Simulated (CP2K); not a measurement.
Crystal: WN2.

```xyz
3
Lattice="2.9164 0.0000 0.0000 -1.4582 2.5257 0.0000 0.0000 0.0000 3.9011" Properties=species:S:1:pos:R:3 pbc="T T T"
W     1.4582    0.8419    1.9506
N     0.0000    0.0000    0.7090
N     0.0000    0.0000    3.1921
```

The cell comes from a database or a generator and needn't be the stable form of this composition.

- Program: CP2K 2026.2
- Task: single point
- Functional: PBE
- Potentials or basis: POTENTIAL_UZH W GTH-PBE-q14, N GTH-PBE-q5; TZVP-MOLOPT-PBE-GTH basis
- Density cutoff: 6123 eV
- k mesh: 10 × 10 × 7
- Occupations: fermi-dirac, width 0.05 eV
- Spin: no spin polarisation

On this cell: pressure 1.2 GPa; largest force 0.384 eV/Å; band gap on the k mesh 1.57 eV, direct.

The same run follows on a disturbed copy (atoms moved at random, drawn with an rms of 0.05 Å):

```
W N
1.0
     2.91641    0.00000    0.00000
    -1.45821    2.52569    0.00000
     0.00000    0.00000    3.90111
W N
1 2
Cartesian
  1.3959 0.8423 1.9452
  0.0037 -0.0131 0.7233
  -0.0049 0.0442 3.2133
```

Q: What changes?

A: The energy moves by +28.3 meV/atom; pressure 2.0 GPa; largest force 2.001 eV/Å; band gap on the k mesh 1.20 eV, indirect (least direct gap 1.35 eV).

Forces in eV/Å, atoms in the order of the input:
```
W    1.634  0.369  1.093
N   -0.891  0.346 -0.085
N   -0.746 -0.708 -1.009
```

Stress tensor (GPa, compression positive):
```
 0.72  1.45  0.42
 1.45  0.39 -2.79
 0.42 -2.79  4.85
```

Caveats: spin-orbit coupling is left out, which moves the levels of the heavy elements; an odd mesh through Γ misses points on the zone boundary, where band edges often lie; the basis of atomic orbitals isn't converged, which shifts pressures, moduli and gaps.

Time and hardware: of two timed runs behind this (PBE single point; inputs of 3 atoms), the shorter took 1.8 min of wall time and the longer 2.4 min, on one thread of Intel Xeon Platinum 8488C (Sapphire Rapids). Launch command: `OMP_NUM_THREADS=1 cp2k.psmp -i wn2_scf.inp -o wn2_scf.out`. The hosts were shared, so the times are rough.
